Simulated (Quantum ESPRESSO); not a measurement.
# TaSeS under changes of volume

One of the cells (21.778 Å³/atom); the others are scaled copies at fixed shape and fractional positions:

```xyz
3
Lattice="3.4333 0.0000 0.0000 -1.7167 2.9733 0.0000 0.0000 0.0000 6.3999" Properties=species:S:1:pos:R:3 pbc="T T T"
Ta    0.0000    0.0000    0.0678
Se    1.7167    0.9911    4.7610
S     0.0000    1.9822    1.5712
```

The cell comes from a database or a generator and needn't be the stable form of this composition.

| Item | Value |
| --- | --- |
| Program | Quantum ESPRESSO 7.5 |
| Functional | PBE |
| Potentials or basis | SSSP 1.3 efficiency PBE |
| Cutoff | 748 eV |
| Density cutoff | 5987 eV |
| k mesh | 9 × 9 × 4 |
| Occupations | fermi-dirac, width 0.05 eV |
| Spin | no spin polarisation |

```tsv
volume (Å³/atom)	energy over the lowest point (meV/atom)	pressure (GPa)	largest force (eV/Å)
20.471	27.10	7.4	0.800
20.907	10.90	4.5	0.454
21.342	2.11	2.0	0.135
21.778	0.00	-0.4	0.166
22.213	3.90	-2.5	0.438
22.649	13.23	-4.4	0.690
23.085	?	?	?
```

What does the run at 23.085 Å³/atom give?

Energy over the lowest point 27.43 meV/atom; pressure -6.1 GPa; largest force 0.925 eV/Å.

Worked out: A Birch-Murnaghan fit of order 3 (a polynomial in V^(-2/3)) to the other rows has its minimum at 21.71 Å³/atom with B0 = V·E''(V) = 112 GPa and B' = 4.2 at fixed shape and positions, which overstates the stiffness. It gives 27.47 meV/atom at 23.085 Å³/atom, against the run's 27.43, and -dE/dV = -6.1 GPa, against -6.1.

Energies are extrapolated to zero smearing.

Caveats: this functional lacks dispersion, which binds the layers, so the pressure and a relaxed spacing across them are unreliable.

Time and hardware: 7 timed runs behind this (PBE single point; inputs of 3 atoms) took 55 to 59 s of wall time each (median 56 s), on one thread of Arm Neoverse V2. Launch command: `OMP_NUM_THREADS=1 pw.x -in pw.in > pw.out`. The hosts were shared with other jobs.
